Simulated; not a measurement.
## LiB: all-electron results

```xyz
4
Lattice="4.0097 0.0000 0.0000 -2.0049 3.4725 0.0000 0.0000 0.0000 3.0954" Properties=species:S:1:pos:R:3 pbc="T T T"
Li    0.0000    2.3150    0.7738
Li    2.0049    1.1575    2.3215
B     0.0000    0.0000    0.7738
B     0.0000    0.0000    2.3215
```

Atom numbers follow the list: Li1, Li2, B3, B4.

The cell is the one relaxed in the Materials Project (mp-1001835), not relaxed further here; entries there can be hypothetical.

Methods: DFT, PBEsol, all-electron LAPW, scalar-relativistic; DFT, PBEsol, PAW with the program's default frozen-core files, scalar-relativistic.

For LAPW: a Γ-centred 11×11×12 k mesh, Fermi–Dirac smearing of 0.08 eV, basis error target 1 meV/atom, no spin polarisation. PAW takes a cutoff of 420 eV at this cell (files made with PBE, cores remade for this functional). The runs share mesh, smearing and spin set-up. Values come from LAPW unless marked.

```json
{
  "Pressure at this cell": "1.5 kbar",
  "Band gap": "none: bands cross the Fermi level, a metal",
  "Stress xx, yy, zz (compression positive)": "-0.91, -0.91, 2.27 GPa",
  "Density of states at the Fermi level (0.2 eV bin)": "0.34 states/eV per cell",
  "Löwdin charges (with 0.11 e of the cell spilling out of the atomic basis, so their sizes and signs hang on that basis)": "Li1 0.78, B3 -0.72 e",
  "Bader charges (from the PAW run)": "Li1 +0.84, B3 -0.84 e",
  "Volume per atom": "10.77 Å³"
}
```

Run times: of two timed runs behind this (inputs of 4 atoms), the shorter needed 26 s of wall time and the longer 61 s, on one thread (processor not recorded). The program was a development build.
